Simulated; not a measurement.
A relaxation computed with an electronic-structure code, from input to last step.

```yaml
crystal:
  lattice:
    - [0.0, 5.9944634381, 5.9944634381]
    - [5.9944634381, 0.0, 5.9944634381]
    - [5.9944634381, 5.9944634381, 0.0]
  atoms:
    - { symbol: Ba, position: [0.25, 0.25, 0.25] }
    - { symbol: Ba, position: [0.75, 0.75, 0.75] }
    - { symbol: Cu, position: [0.5, 0.5, 0.5] }
    - { symbol: Cu, position: [0.0, 0.0, 0.0] }
    - { symbol: Cu, position: [0.7931540027, 0.4347828283, 0.5652171717] }
    - { symbol: Cu, position: [0.2931540027, 0.7068459973, 0.0652171717] }
    - { symbol: Cu, position: [0.0652171717, 0.9347828283, 0.2931540027] }
    - { symbol: Cu, position: [0.2931540027, 0.9347828283, 0.7068459973] }
    - { symbol: Cu, position: [0.9347828283, 0.2931540027, 0.0652171717] }
    - { symbol: Cu, position: [0.9347828283, 0.7068459973, 0.2931540027] }
    - { symbol: Cu, position: [0.0652171717, 0.2931540027, 0.7068459973] }
    - { symbol: Cu, position: [0.5652171717, 0.4347828283, 0.2068459973] }
    - { symbol: Cu, position: [0.2068459973, 0.4347828283, 0.7931540027] }
    - { symbol: Cu, position: [0.4347828283, 0.2068459973, 0.5652171717] }
    - { symbol: Cu, position: [0.2068459973, 0.7931540027, 0.5652171717] }
    - { symbol: Cu, position: [0.4347828283, 0.5652171717, 0.7931540027] }
    - { symbol: Cu, position: [0.5652171717, 0.7931540027, 0.4347828283] }
    - { symbol: Cu, position: [0.7931540027, 0.2068459973, 0.4347828283] }
    - { symbol: Cu, position: [0.7931540027, 0.5652171717, 0.2068459973] }
    - { symbol: Cu, position: [0.0652171717, 0.7068459973, 0.9347828283] }
    - { symbol: Cu, position: [0.7068459973, 0.2931540027, 0.9347828283] }
    - { symbol: Cu, position: [0.7068459973, 0.9347828283, 0.0652171717] }
    - { symbol: Cu, position: [0.2931540027, 0.0652171717, 0.9347828283] }
    - { symbol: Cu, position: [0.9347828283, 0.0652171717, 0.7068459973] }
    - { symbol: Cu, position: [0.7068459973, 0.0652171717, 0.2931540027] }
    - { symbol: Cu, position: [0.5652171717, 0.2068459973, 0.7931540027] }
    - { symbol: Cu, position: [0.4347828283, 0.7931540027, 0.2068459973] }
    - { symbol: Cu, position: [0.2068459973, 0.5652171717, 0.4347828283] }
basis:
  ecutwfc: 420
kpoints:
  mp_grid: { grid: [6, 6, 6] }
hamiltonian:
  xc: pbe
scf:
  occupations: { method: gaussian, width: 0.1 }
output:
  forces: true
  stress: true
  eigenvalues: true
  write_density: true
  write_potential: true
  elf: true
  volumetric_format: npy
relax:
  adjacent_minimum: "off"
  f_tol: 0.01
  max_steps: 30
```

```bash
dft run input.yaml --threads 4 --pin off --max-ram 10240MiB --backend cpu --events-out ev --progress --plain --runs-dir out
```

Theory: DFT PBE, scalar-relativistic, plane waves, PAW.

The volume is held at 1.06 times that of the relaxed cell.

Of 4 frames 3 are shown, positions in Å and forces in eV/Å; the SCF threshold varies from step to step.

```xyz
28
Lattice="0.0000 5.9945 5.9945 5.9945 0.0000 5.9945 5.9945 5.9945 0.0000" Properties=species:S:1:pos:R:3:forces:R:3 pbc="T T T" step=1 free_energy_over_end_meV_per_atom=0.30
Ba    2.9972    2.9972    2.9972    0.0000    0.0000    0.0000
Ba    8.9917    8.9917    8.9917    0.0000    0.0000    0.0000
Cu    5.9945    5.9945    5.9945    0.0000    0.0000    0.0000
Cu    0.0000    0.0000    0.0000    0.0000    0.0000    0.0000
Cu    5.9945    8.1427    7.3608    0.0000   -0.0255   -0.0581
Cu    4.6281    2.1482    5.9945    0.0581   -0.0255    0.0000
Cu    7.3608    2.1482    5.9945   -0.0581   -0.0255    0.0000
Cu    9.8407    5.9945    7.3608    0.0255    0.0000   -0.0581
Cu    2.1482    5.9945    7.3608   -0.0255    0.0000   -0.0581
Cu    5.9945    7.3608    9.8407    0.0000   -0.0581    0.0255
Cu    5.9945    4.6281    2.1482    0.0000    0.0581   -0.0255
Cu    3.8462    4.6281    5.9945    0.0255    0.0581    0.0000
Cu    7.3608    5.9945    3.8462   -0.0581    0.0000    0.0255
Cu    4.6281    5.9945    3.8462    0.0581    0.0000    0.0255
Cu    8.1427    4.6281    5.9945   -0.0255    0.0581    0.0000
Cu    8.1427    7.3608    5.9945   -0.0255   -0.0581    0.0000
Cu    7.3608    5.9945    8.1427   -0.0581    0.0000   -0.0255
Cu    3.8462    7.3608    5.9945    0.0255   -0.0581    0.0000
Cu    4.6281    5.9945    8.1427    0.0581    0.0000   -0.0255
Cu    9.8407    5.9945    4.6281    0.0255    0.0000    0.0581
Cu    7.3608    9.8407    5.9945   -0.0581    0.0255    0.0000
Cu    5.9945    4.6281    9.8407    0.0000    0.0581    0.0255
Cu    5.9945    7.3608    2.1482    0.0000   -0.0581   -0.0255
Cu    4.6281    9.8407    5.9945    0.0581    0.0255    0.0000
Cu    2.1482    5.9945    4.6281   -0.0255    0.0000    0.0581
Cu    5.9945    8.1427    4.6281    0.0000   -0.0255    0.0581
Cu    5.9945    3.8462    7.3608    0.0000    0.0255   -0.0581
Cu    5.9945    3.8462    4.6281    0.0000    0.0255    0.0581
28
Lattice="0.0000 5.9945 5.9945 5.9945 0.0000 5.9945 5.9945 5.9945 0.0000" Properties=species:S:1:pos:R:3:forces:R:3 pbc="T T T" step=2 free_energy_over_end_meV_per_atom=0.15
Ba    2.9972    2.9972    2.9972    0.0000    0.0000    0.0000
Ba    8.9917    8.9917    8.9917    0.0000    0.0000    0.0000
Cu    5.9945    5.9945    5.9945    0.0000    0.0000    0.0000
Cu    0.0000    0.0000    0.0000    0.0000    0.0000    0.0000
Cu    5.9945    8.1415    7.3576    0.0000   -0.0162   -0.0406
Cu    4.6313    2.1470    5.9945    0.0406   -0.0162    0.0000
Cu    7.3576    2.1470    5.9945   -0.0406   -0.0162    0.0000
Cu    9.8419    5.9945    7.3576    0.0162    0.0000   -0.0406
Cu    2.1470    5.9945    7.3576   -0.0162    0.0000   -0.0406
Cu    5.9945    7.3576    9.8419    0.0000   -0.0406    0.0162
Cu    5.9945    4.6313    2.1470    0.0000    0.0406   -0.0162
Cu    3.8474    4.6313    5.9945    0.0162    0.0406    0.0000
Cu    7.3576    5.9945    3.8474   -0.0406    0.0000    0.0162
Cu    4.6313    5.9945    3.8474    0.0406    0.0000    0.0162
Cu    8.1415    4.6313    5.9945   -0.0162    0.0406    0.0000
Cu    8.1415    7.3576    5.9945   -0.0162   -0.0406    0.0000
Cu    7.3576    5.9945    8.1415   -0.0406    0.0000   -0.0162
Cu    3.8474    7.3576    5.9945    0.0162   -0.0406    0.0000
Cu    4.6313    5.9945    8.1415    0.0406    0.0000   -0.0162
Cu    9.8419    5.9945    4.6313    0.0162    0.0000    0.0406
Cu    7.3576    9.8419    5.9945   -0.0406    0.0162    0.0000
Cu    5.9945    4.6313    9.8419    0.0000    0.0406    0.0162
Cu    5.9945    7.3576    2.1470    0.0000   -0.0406   -0.0162
Cu    4.6313    9.8419    5.9945    0.0406    0.0162    0.0000
Cu    2.1470    5.9945    4.6313   -0.0162    0.0000    0.0406
Cu    5.9945    8.1415    4.6313    0.0000   -0.0162    0.0406
Cu    5.9945    3.8474    7.3576    0.0000    0.0162   -0.0406
Cu    5.9945    3.8474    4.6313    0.0000    0.0162    0.0406
28
Lattice="0.0000 5.9945 5.9945 5.9945 0.0000 5.9945 5.9945 5.9945 0.0000" Properties=species:S:1:pos:R:3:forces:R:3 pbc="T T T" step=4 free_energy_over_end_meV_per_atom=0.00
Ba    2.9972    2.9972    2.9972    0.0000    0.0000    0.0000
Ba    8.9917    8.9917    8.9917    0.0000    0.0000    0.0000
Cu    5.9945    5.9945    5.9945    0.0000    0.0000    0.0000
Cu    0.0000    0.0000    0.0000    0.0000    0.0000    0.0000
Cu    5.9945    8.1394    7.3501    0.0000   -0.0004    0.0001
Cu    4.6389    2.1449    5.9945   -0.0001   -0.0004    0.0000
Cu    7.3501    2.1449    5.9945    0.0001   -0.0004    0.0000
Cu    9.8440    5.9945    7.3501    0.0004    0.0000    0.0001
Cu    2.1449    5.9945    7.3501   -0.0004    0.0000    0.0001
Cu    5.9945    7.3501    9.8440    0.0000    0.0001    0.0004
Cu    5.9945    4.6389    2.1449    0.0000   -0.0001   -0.0004
Cu    3.8495    4.6389    5.9945    0.0004   -0.0001    0.0000
Cu    7.3501    5.9945    3.8495    0.0001    0.0000    0.0004
Cu    4.6389    5.9945    3.8495   -0.0001    0.0000    0.0004
Cu    8.1394    4.6389    5.9945   -0.0004   -0.0001    0.0000
Cu    8.1394    7.3501    5.9945   -0.0004    0.0001    0.0000
Cu    7.3501    5.9945    8.1394    0.0001    0.0000   -0.0004
Cu    3.8495    7.3501    5.9945    0.0004    0.0001    0.0000
Cu    4.6389    5.9945    8.1394   -0.0001    0.0000   -0.0004
Cu    9.8440    5.9945    4.6389    0.0004    0.0000   -0.0001
Cu    7.3501    9.8440    5.9945    0.0001    0.0004    0.0000
Cu    5.9945    4.6389    9.8440    0.0000   -0.0001    0.0004
Cu    5.9945    7.3501    2.1449    0.0000    0.0001   -0.0004
Cu    4.6389    9.8440    5.9945   -0.0001    0.0004    0.0000
Cu    2.1449    5.9945    4.6389   -0.0004    0.0000   -0.0001
Cu    5.9945    8.1394    4.6389    0.0000   -0.0004   -0.0001
Cu    5.9945    3.8495    7.3501    0.0000    0.0004    0.0001
Cu    5.9945    3.8495    4.6389    0.0000    0.0004   -0.0001
```

Time: 4.2 min on 4 threads of Arm Neoverse V1, on a shared host, peak memory 3.5 GiB.